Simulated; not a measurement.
Mg on a Ga site in GaN

Level of theory: DFT PBE, scalar-relativistic, plane waves, PAW. Run with 420 eV cutoff, 2×2×2 k-mesh, Gaussian smearing of 0.01 eV, collinear spin in charge 0 alone.

Host crystal, relaxed:

```cif
data_structure
_symmetry_space_group_name_H-M 'P 1'
_symmetry_Int_Tables_number 1
_cell_length_a 3.2184
_cell_length_b 3.2184
_cell_length_c 5.2432
_cell_angle_alpha 90.000
_cell_angle_beta 90.000
_cell_angle_gamma 120.000
_cell_volume 47.03
loop_
_atom_site_label
_atom_site_type_symbol
_atom_site_fract_x
_atom_site_fract_y
_atom_site_fract_z
_atom_site_occupancy
Ga1 Ga 0.66667 0.33333 0.49913 1
Ga2 Ga 0.33333 0.66667 0.99913 1
N1 N 0.66667 0.33333 0.87587 1
N2 N 0.33333 0.66667 0.37587 1
```

Supercell of 72 atoms, rows in host cell vectors: -3 -3 0; 3 0 0; 0 0 2. Atoms relax at the host's cell from a start displaced at random by 0.06 Å near the defect, so other minima may exist. The cell is small, so energies carry finite-size errors of tenths of an eV. The host's Kohn–Sham gap is 1.71 eV. Atoms are taken from and returned to the elements' standard states. Charged cells are corrected for image charges with the computed static dielectric tensor (mean 10.9) and aligned with the host's potential at far atoms (alignment terms reach 0.06 eV). No band-filling term is added, and the Fermi level counts from the host's valence band top.

Starting moments were lost in some runs.

Defect: Mg on a Ga site set at (0.667, 0.333, 0.499) of the host cell. Before relaxation its nearest neighbours are 3 N at 1.97 Å, 1 N at 1.98 Å.

```json
{"charge": "0", "E_f at the valence band top (eV)": "0.96", "over the neutral state (eV)": "0.00", "moment (μB)": "0.25", "largest move (Å)": "0.09", "atoms near the site": "3 N at 2.05 Å, 1 N at 2.06 Å"}
{"charge": "-1", "E_f at the valence band top (eV)": "1.16", "over the neutral state (eV)": "0.20", "moment (μB)": "0.00", "largest move (Å)": "0.08", "atoms near the site": "3 N at 2.04 Å, 1 N at 2.06 Å"}
```

Among the charges computed the stable one is 0 at the valence band top, changing to -1 at 0.20 eV. In charge 0 the cell has partly filled bands: a level of the defect may be part filled, the carrier may sit in the host's bands, or levels may cross between the k points, so transitions that involve it are doubtful. Fractional moments come from partly filled bands of the small cell.

Cost: 3 runs of about 2.2 core-hours in all, on Intel Xeon Processor @ 2.50GHz (Skylake/Cascade Lake) (shared hosts).